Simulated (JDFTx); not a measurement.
# MnSe (F-43m) in JDFTx: a series of runs, part 2 of 2

JDFTx 1.7.0 (patched build). The steps go on from the part before.

## 3. Single point, PBEsol, collinear spin, ferromagnetic start

The input, MnSe.in:

```
lattice \
    0.0000000000     5.4991030227     5.4991030227 \
    5.4991030227     0.0000000000     5.4991030227 \
    5.4991030227     5.4991030227     0.0000000000
coords-type Cartesian
ion Se     8.2486545340     8.2486545340     8.2486545340 1
ion Mn     0.0000000000     0.0000000000     0.0000000000 1

ion-species pseudo/Se.upf
ion-species pseudo/Mn.upf
elec-cutoff 48 384
elec-ex-corr gga-PBEsol
kpoint-folding 8 8 8
elec-smearing Gauss 0.00091873305
elec-n-bands 25
spintype z-spin
initial-magnetic-moments Mn 4
elec-initial-magnetization 4 no
electronic-SCF nIterations 100 energyDiffThreshold 1e-09
electronic-minimize nIterations 30 energyDiffThreshold 1e-7
converge-empty-states yes
forces-output-coords Cartesian

dump-name run.$VAR
dump End Ecomponents EigStats BandEigs Kpoints Forces Stress
```

Potentials or basis: PseudoDojo-SR-PBEsol-0.4.1-standard with smoothed tails.

On the command line:

```sh
$ jdftx -c 1 -i MnSe.in -o MnSe.out
```

What it wrote:

```text
*************** JDFTx 1.7.0 (patched build) ***************

Input parsed successfully to the following command list (including defaults):
[... the input with its defaults ...]

---------- Setting up symmetries ----------

Found 48 point-group symmetries of the bravais lattice
Found 24 space-group symmetries with basis
Applied RMS atom displacement 4.33009e-11 bohrs to make symmetries exact.

---------- Initializing the Grid ----------
R =
[            0       5.4991       5.4991  ]
[       5.4991            0       5.4991  ]
[       5.4991       5.4991            0  ]
unit cell volume = 332.587
G =
[  -0.571292   0.571292   0.571292  ]
[   0.571292  -0.571292   0.571292  ]
[   0.571292   0.571292  -0.571292  ]
Minimum fftbox size, Smin = [  72  72  72  ]
Chosen fftbox size, S = [  72  72  72  ]

---------- Initializing tighter grid for wavefunction operations ----------
R =
[            0       5.4991       5.4991  ]
[       5.4991            0       5.4991  ]
[       5.4991       5.4991            0  ]
unit cell volume = 332.587
G =
[  -0.571292   0.571292   0.571292  ]
[   0.571292  -0.571292   0.571292  ]
[   0.571292   0.571292  -0.571292  ]
Minimum fftbox size, Smin = [  52  52  52  ]
Chosen fftbox size, S = [  54  54  54  ]

---------- Exchange Correlation functional ----------
Initalized PBEsol GGA exchange.
Initalized PBEsol GGA correlation.

---------- Setting up pseudopotentials ----------
Width of ionic core gaussian charges (only for fluid interactions / plotting) set to 0

Reading pseudopotential file 'pseudo/Se.upf':
  'Se' pseudopotential, 'PBESOL' functional
  Generated using ONCVPSP code by D. R. Hamann
  16 valence electrons, 3 orbitals, 6 projectors, 1001 radial grid points, with lMax = 2
    3D    l: 2   occupation: 10.0   eigenvalue: -1.952113
    4S    l: 0   occupation:  2.0   eigenvalue: -0.635470
    4P    l: 1   occupation:  4.0   eigenvalue: -0.239251
  Core radius for overlap checks: 1.83 bohrs.

Reading pseudopotential file 'pseudo/Mn.upf':
  'Mn' pseudopotential, 'PBESOL' functional
  Generated using ONCVPSP code by D. R. Hamann
  15 valence electrons, 4 orbitals, 6 projectors, 1001 radial grid points, with lMax = 2
    3S    l: 0   occupation:  2.0   eigenvalue: -3.147368
    3P    l: 1   occupation:  6.0   eigenvalue: -2.002196
    3D    l: 2   occupation:  5.0   eigenvalue: -0.249683
    4S    l: 0   occupation:  2.0   eigenvalue: -0.188339
  Core radius for overlap checks: 1.55 bohrs.

Initialized 2 species with 2 total atoms.

Folded 1 k-points by 8x8x8 to 512 k-points.

---------- Setting up k-points, bands, fillings ----------
Adding inversion symmetry to k-mesh for non-inversion-symmetric unit cell.
Reduced to 29 k-points under symmetry.
Computing the number of bands and number of electrons
Calculating initial fillings.
nElectrons:  31.000000   nBands: 25   nStates: 58

----- Setting up reduced wavefunction bases (one per k-point) -----
average nbasis = 5281.049 , ideal nbasis = 5282.767

---------- Setting up ewald sum ----------
Optimum gaussian width for ewald sums = 2.497597 bohr.
Real space sum over 1331 unit cells with max indices [  5  5  5  ]
Reciprocal space sum over 2197 terms with max indices [  6  6  6  ]

---------- Allocating electronic variables ----------
Initializing wave functions:  linear combination of atomic orbitals
Note: number of bands (25) exceeds available atomic orbitals (19)
Se pseudo-atom occupations:   s ( 2 )  p ( 4 )  d ( 10 )
Mn (M=4) pseudo-atom majority spin occupations:   s ( 1 0.5 )  p ( 3 )  d ( 5 )
Mn (M=4) pseudo-atom minority spin occupations:   s ( 1 0 )  p ( 3 )  d ( 1.5 )
	FillingsUpdate:  mu: +0.975587514  nElectrons: 31.000000  magneticMoment: [ Abs: 0.28630  Tot: +0.28577 ]
LCAOMinimize: Iter:   0  F: -207.5167154765539124  |grad|_K:  1.417e-02  alpha:  1.000e+00
	FillingsUpdate:  mu: +0.954193979  nElectrons: 31.000000  magneticMoment: [ Abs: 0.37070  Tot: +0.37053 ]
LCAOMinimize: Iter:   1  F: -208.1800158351753396  |grad|_K:  1.270e-02  alpha:  9.224e-02  linmin: -7.958e-02  cgtest:  9.759e-01
LCAOMinimize: Encountered beta<0, resetting CG.
[... 35 lines of inner loops ...]
LCAOMinimize: Iter:  12  F: -215.2082626669558181  |grad|_K:  1.024e-06  alpha:  3.501e-01  linmin:  2.031e-03  cgtest: -8.537e-03
	FillingsUpdate:  mu: +0.339276092  nElectrons: 31.000000  magneticMoment: [ Abs: 4.98590  Tot: +4.98590 ]
LCAOMinimize: Iter:  13  F: -215.2082626852382816  |grad|_K:  1.506e-07  alpha:  9.643e-01  linmin: -1.099e-03  cgtest:  2.774e-03
LCAOMinimize: Converged (|Delta F|<1.000000e-06 for 2 iters).

-------- Electronic minimization -----------
Will mix electronic density at each iteration.
	FillingsUpdate:  mu: +0.339276092  nElectrons: 31.000000  magneticMoment: [ Abs: 4.98590  Tot: +4.98590 ]
	FillingsUpdate:  mu: +0.318969685  nElectrons: 31.000000  magneticMoment: [ Abs: 4.98590  Tot: +4.98590 ]
SCF: Cycle:  0   F: -215.257980621269979   dF: -4.972e-02   |Residual|: 1.113e-01   |deigs|: 1.320e-01
	FillingsUpdate:  mu: +0.309452544  nElectrons: 31.000000  magneticMoment: [ Abs: 4.85481  Tot: +4.85442 ]
SCF: Cycle:  1   F: -215.264233254914643   dF: -6.253e-03   |Residual|: 4.205e-02   |deigs|: 2.042e-02
	FillingsUpdate:  mu: +0.310030556  nElectrons: 31.000000  magneticMoment: [ Abs: 4.86856  Tot: +4.86835 ]
SCF: Cycle:  2   F: -215.265223181109803   dF: -9.899e-04   |Residual|: 1.482e-02   |deigs|: 6.068e-03
	FillingsUpdate:  mu: +0.310769981  nElectrons: 31.000000  magneticMoment: [ Abs: 4.88232  Tot: +4.88229 ]
SCF: Cycle:  3   F: -215.265324049033524   dF: -1.009e-04   |Residual|: 5.725e-03   |deigs|: 2.274e-03
	FillingsUpdate:  mu: +0.310773536  nElectrons: 31.000000  magneticMoment: [ Abs: 4.89044  Tot: +4.89030 ]
SCF: Cycle:  4   F: -215.265327429449883   dF: -3.380e-06   |Residual|: 2.367e-03   |deigs|: 3.092e-04
	FillingsUpdate:  mu: +0.310927010  nElectrons: 31.000000  magneticMoment: [ Abs: 4.89078  Tot: +4.89071 ]
SCF: Cycle:  5   F: -215.265328778341910   dF: -1.349e-06   |Residual|: 7.417e-04   |deigs|: 3.085e-04
	FillingsUpdate:  mu: +0.310990063  nElectrons: 31.000000  magneticMoment: [ Abs: 4.88898  Tot: +4.88889 ]
SCF: Cycle:  6   F: -215.265329044378177   dF: -2.660e-07   |Residual|: 2.949e-04   |deigs|: 1.017e-04
	FillingsUpdate:  mu: +0.311000656  nElectrons: 31.000000  magneticMoment: [ Abs: 4.88856  Tot: +4.88847 ]
SCF: Cycle:  7   F: -215.265329102258278   dF: -5.788e-08   |Residual|: 1.610e-04   |deigs|: 5.728e-05
	FillingsUpdate:  mu: +0.311011660  nElectrons: 31.000000  magneticMoment: [ Abs: 4.88863  Tot: +4.88854 ]
SCF: Cycle:  8   F: -215.265329127414930   dF: -2.516e-08   |Residual|: 4.766e-05   |deigs|: 6.096e-05
	FillingsUpdate:  mu: +0.311015869  nElectrons: 31.000000  magneticMoment: [ Abs: 4.88863  Tot: +4.88854 ]
SCF: Cycle:  9   F: -215.265329134108129   dF: -6.693e-09   |Residual|: 1.943e-05   |deigs|: 4.806e-05
	FillingsUpdate:  mu: +0.311016016  nElectrons: 31.000000  magneticMoment: [ Abs: 4.88862  Tot: +4.88853 ]
SCF: Cycle: 10   F: -215.265329137142658   dF: -3.035e-09   |Residual|: 1.268e-05   |deigs|: 5.097e-05
	FillingsUpdate:  mu: +0.311016671  nElectrons: 31.000000  magneticMoment: [ Abs: 4.88861  Tot: +4.88852 ]
SCF: Cycle: 11   F: -215.265329137977602   dF: -8.349e-10   |Residual|: 3.207e-06   |deigs|: 4.899e-05
	FillingsUpdate:  mu: +0.311016161  nElectrons: 31.000000  magneticMoment: [ Abs: 4.88861  Tot: +4.88853 ]
SCF: Cycle: 12   F: -215.265329138366411   dF: -3.888e-10   |Residual|: 3.601e-06   |deigs|: 4.181e-05
SCF: Converged (|Delta E|<1.000000e-09 for 2 iters).

Setting wave functions to eigenvectors of Hamiltonian
Converging empty states (this may take a while): |deigs|: 3.086e-04

# Stress tensor in Cartesian coordinates [Eh/a0^3]:
[   2.9258e-06            0            0  ]
[            0   2.9258e-06            0  ]
[            0            0   2.9258e-06  ]

# Ionic positions in cartesian coordinates:
ion Se   8.248654534025000   8.248654534025000   8.248654534025000 1
ion Mn  -0.000000000025000  -0.000000000025000  -0.000000000025000 1

# Forces in Cartesian coordinates:
force Se   0.000000000000000  -0.000000000000000  -0.000000000000000 1
force Mn  -0.000000000000000  -0.000000000000000   0.000000000000000 1

# Energy components:
   Eewald =     -117.7577466984059100
       EH =       76.2621488400338734
     Eloc =     -213.0792112694762466
      Enl =      -60.0783412790812150
      Exc =      -42.1681235353391770
 Exc_core =       14.6451839874839997
       KE =      126.9108200711976338
-------------------------------------
     Etot =     -215.2652698835870524
       TS =        0.0000592547793701
-------------------------------------
        F =     -215.2653291383664111

IonicMinimize: Iter:   0  F: -215.265329138366411  |grad|_K:  4.785e-36
IonicMinimize: Converged (|grad|_K<1.000000e-04).

#--- Lowdin population analysis ---
# oxidation-state Se -0.840
# magnetic-moments Se +0.234
# oxidation-state Mn +1.000
# magnetic-moments Mn +4.572

Dumping 'run.eigStats' ...
	eMin: -2.689760 at state 0 ( [ +0.000000 +0.000000 +0.000000 ] spin 1 )
	HOMO: +0.310509 at state 57 ( [ +0.250000 +0.500000 -0.250000 ] spin -1 )
	mu  : +0.311016
	LUMO: +0.311301 at state 47 ( [ +0.000000 +0.375000 +0.500000 ] spin -1 )
	eMax: +0.871092 at state 46 ( [ +0.000000 +0.375000 +0.375000 ] spin -1 )
	HOMO-LUMO gap: +0.000792
	Optical gap  : +0.020430 at state 57 ( [ +0.250000 +0.500000 -0.250000 ] spin -1 )
Done!
```

Results:

| Quantity | Value |
| --- | --- |
| Free energy | -5857.6680 eV |
| Pressure | -0.1 GPa |
| Band gap on the k mesh | none (metal or under the smearing width) |
| Net moment | 4.89 μB per cell |
| Absolute moment | 4.89 μB per cell |
| Site moments | Se +0.23; Mn +4.57 μB |
| Loewdin charges | Se -0.84; Mn +1.00 e |

Caveat: the atomic charges don't sum to the cell's charge; a cell with one magnetic atom can't hold antiferromagnetic order, which such compounds often take; semilocal functionals often make such compounds metallic where correlation or magnetic order opens a gap, which also shifts bond lengths. With open d or f shells a metallic result of PBEsol can be an artefact of self-interaction; +U or a hybrid may open a gap.
